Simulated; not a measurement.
# A series in volume scale on TlI

All results are calculated. Periodic Kohn-Sham DFT of a crystal at fixed atoms, scaled to volume_scale times the given cell; pressure positive in compression, energy less spherical unpolarised free atoms, largest_vzz the field gradient of largest size among the nuclei.

The cell before it is scaled or strained (space group Pm-3m, No. 221):
```
CELL_PARAMETERS angstrom
4.19800 0.00000 0.00000
0.00000 4.19800 0.00000
0.00000 0.00000 4.19800
ATOMIC_POSITIONS crystal
Tl 0.00000 0.00000 0.00000
I 0.50000 0.50000 0.50000
```

Settings of every row: method all-electron LAPW; functional PBE; relativity scalar; k mesh 6x6x6; filling fermi-dirac; smearing width 0.01 eV; basis error target 1 meV/atom; nucleus gaussian.

Atom start moment: 0 on all atoms.

Limits: no spin-orbit coupling on heavy atoms.

```
row  volume scale  V (Å³/atom)  pressure (GPa)  energy less free atoms (eV/atom)
  1        0.9405        34.79           2.822                           -2.4588
  2          0.97       35.881           1.955                            -2.475
  3             1       36.991           1.215                           -2.4858
  4          1.03       38.101               ?                                 ?
  5          1.06       39.211            0.07                           -2.4943
```

Question: what pressure and energy less free atoms should row 4 give?

Worked fit of pressure. Take u = (V_r/V)^(2/3) − 1 with V_r = 36.436 Å³ an atom, which is twice the finite (Eulerian) strain; such expansions in the strain, on which the Birch-Murnaghan equation of state is built, carry the rest volume and the bulk modulus. The shown rows have u = 0.0313, 0.01029, -0.01003, -0.04776. Least squares give pressure = 1.5692 + 36.588 × u + 108.95 × u² GPa; a straight line predicts inner rows, each left out in turn, worse (root mean square 0.11 against 0.0046 GPa). The rows lie off it by 0.001, -0.002, 0.002, 0.000. The withheld row has u = -0.02935, so the fit gives 1.5692 + 36.588 × (-0.02935) + 108.95 × (-0.02935)² = 0.589 GPa.

The calculation gave 0.593 GPa. The fit lies 0.004 GPa (0.15 % of the column's range) below it; its largest miss of a shown row is 0.002 GPa.

Worked fit of energy less free atoms. Take u = (V_r/V)^(2/3) − 1 with V_r = 36.436 Å³ an atom, which is twice the finite (Eulerian) strain; such expansions in the strain, on which the Birch-Murnaghan equation of state is built, carry the rest volume and the bulk modulus. The shown rows have u = 0.0313, 0.01029, -0.01003, -0.04776. Least squares give energy less free atoms = −2.48102 + 0.5382 × u + 5.454 × u² eV/atom; a straight line predicts inner rows, each left out in turn, worse (root mean square 0.0053 against 0.00019 eV/atom). The rows lie off it by 0.0000, -0.0001, 0.0001, 0.0000. The withheld row has u = -0.02935, so the fit gives −2.48102 + 0.5382 × (-0.02935) + 5.454 × (-0.02935)² = -2.4921 eV/atom.

The calculation gave -2.492 eV/atom. The fit lies 0.0001 eV/atom (0.28 % of the column's range) below it, one unit of the last digit.

Time and hardware: 5 timed runs behind this (inputs of 2 atoms) took 6.8 to 13 s of wall time each (median 7 s), on one thread (processor not recorded). The program was a development build.
